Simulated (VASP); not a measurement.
Crystal: LiAg.

```xyz
2
Lattice="3.1680 0.0000 0.0000 0.0000 3.1680 0.0000 0.0000 0.0000 3.1680" Properties=species:S:1:pos:R:3 pbc="T T T"
Li    0.0000    0.0000    0.0000
Ag    1.5840    1.5840    1.5840
```

- Program: VASP 6.6.1
- Task: relaxation of cell and atoms
- Functional: PBEsol
- Potentials or basis: VASP PAW PBE potentials, release 64 (Li_sv, Ag)
- Cutoff: 600 eV
- k mesh: 14 × 14 × 14
- Occupations: gaussian, width 0.1 eV
- Spin: no spin polarisation

At the start: pressure -2.5 GPa; volume 15.90 Å³/atom.

Task: How do energy, volume and symmetry change on relaxing?

Result: Over 3 steps the energy falls by 7.4 meV/atom and the volume is 15.00 Å³/atom (-5.6 %); space group Pm-3m (No. 221, to 0.05 Å).

The path:
```csv
step,energy change (eV),largest force (eV/Å),pressure (GPa),volume (Å³)
1,0.0000,0.0000,-2.48,31.79
2,-0.0125,0.0000,-1.05,30.68
3,-0.0147,0.0000,-0.02,30.01
```

Final structure:
```
CELL_PARAMETERS angstrom
3.10752 0.00000 0.00000
0.00000 3.10752 0.00000
0.00000 0.00000 3.10752
ATOMIC_POSITIONS crystal
Li 0.00000 0.00000 0.00000
Ag 0.50000 0.50000 0.50000
```

Caveat: the cutoff is under 1.25 times the usual one of these potentials, so pressure, stress and relaxed cells hold a basis-set (Pulay) error; the PAW data sets were made with another functional, which shifts forces and pressure a little.

Cost: the PBEsol cell relaxation behind this (2 atoms in its input) took 76 s (wall time) on one MPI rank of Intel Xeon 6975P-C (Granite Rapids). Command: `mpirun -np 1 vasp_std > vasp.out`. The host was shared, so the time is rough.
